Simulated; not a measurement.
# AlH3 with Sc replacing Al: gradients before and after relaxing the atoms

Start: a supercell of AlH3 (space group R-3c) built from a COD entry, with all atoms left at the host's positions.

```cif
data_ScAl7H24
_symmetry_space_group_name_H-M 'R-3:H'
_symmetry_Int_Tables_number 148
_cell_length_a 8.8618
_cell_length_b 8.8618
_cell_length_c 11.7744
_cell_angle_alpha 90.000
_cell_angle_beta 90.000
_cell_angle_gamma 120.000
loop_
_atom_site_label
_atom_site_type_symbol
_atom_site_symmetry_multiplicity
_atom_site_Wyckoff_symbol
_atom_site_fract_x
_atom_site_fract_y
_atom_site_fract_z
Sc Sc 3 a 0.0000 0.0000 0.0000
Al2 Al 9 e 0.1667 0.8333 0.3333
Al5 Al 3 b 0.0000 0.0000 0.5000
Al6 Al 9 d 0.8333 0.1667 0.1667
H9 H 18 f 0.9807 0.1473 0.5833
H10 H 18 f 0.4807 0.6473 0.5833
H11 H 18 f 0.9807 0.6473 0.5833
H12 H 18 f 0.8140 0.8140 0.2500
```

One atom of each set is listed; the run and its k-mesh use a cell of 32 atoms with edges of 6.45, 6.45, 6.45 Å.

All values are calculated (DFT, PBE, plane waves and PAW, scalar-relativistic, 420 eV cutoff, Γ-centred 3×3×3 k-points, Fermi–Dirac smearing 0.01 eV), not measured.

The largest force at the start is 2.3 eV/Å. Relaxing the ions at fixed cell moves them by 0.251 Å at most (atom 22, H) and 0.130 Å rms.

```tsv
site	moved (Å)	first shell before	first shell after	V_zz before (10²¹ V/m²)	η before
Sc	0.000	6 H at 1.71 Å	6 H at 1.91 Å	-0.22	0.00
Al2	0.000	6 H at 1.71 Å	6 H at 1.71–1.73 Å	0.049	0.88
Al5	0.000	6 H at 1.71 Å	6 H at 1.71 Å	-0.047	0.00
Al6	0.000	6 H at 1.71 Å	6 H at 1.66–1.74 Å	-0.85	0.05
H9	0.030	2 Al at 1.71 Å, angle 141°	2 Al at 1.71 Å, angle 141°	1.31	0.15
H10	0.251	1 Al at 1.71 Å, 1 Sc at 1.71 Å, angle 141°	1 Al at 1.66 Å, 1 Sc at 1.91 Å, angle 129°	1.47	0.15
H11	0.144	2 Al at 1.71 Å, angle 141°	2 Al at 1.73–1.74 Å, angle 136°	1.31	0.16
H12	0.079	2 Al at 1.71 Å, angle 141°	2 Al at 1.72–1.74 Å, angle 137°	1.31	0.15
```

**Question.** How do the gradients change?

**Answer.** 

```tsv
site	V_zz after	η after	change of V_zz
Sc	-0.28	0.00	-0.06
Al2	0.32	0.15	+0.27
Al5	0.11	0.00	+0.16
Al6	-2.16	0.04	-1.31
H9	1.29	0.16	-0.02
H10	1.10	0.25	-0.37
H11	1.13	0.21	-0.18
H12	1.17	0.19	-0.14
```

The largest change of V_zz is on Al6, from -0.85 to -2.16. In per cent, |V_zz| changes by +155 on Al, -25 to -2 on H (all sites that start above 0.5). V_zz changes sign on Al5 (same axis).

The defect repeats with the cell of 32 atoms, so it feels its images: sites between two images don't show the values beside a lone defect, and zeros or small values of η there can come from the images' arrangement. Al and H carry a gradient in the pure host already, so the values there aren't the defect's effect alone.
Before: The cell keeps the host's lattice, where the PBE pressure is 7 GPa. The neighbours have not yet relaxed around the defect (largest force 2.3 eV/Å), so a real crystal will differ.
After: The relaxation keeps the site symmetry -3 of the start, so the impurity can't leave its site; a start off the site could end lower.

Time and hardware: of two timed runs behind this (inputs of 32 atoms), the shorter took 14 s of wall time and the longer 30 s, on one thread of Arm Neoverse V1. Launch command: `dft run input.yaml --threads 1 --pin off --max-ram 2560MiB --backend cpu --events-out ev --progress --plain --runs-dir out`. The machines were shared, so the times are rough. The program was a development build.
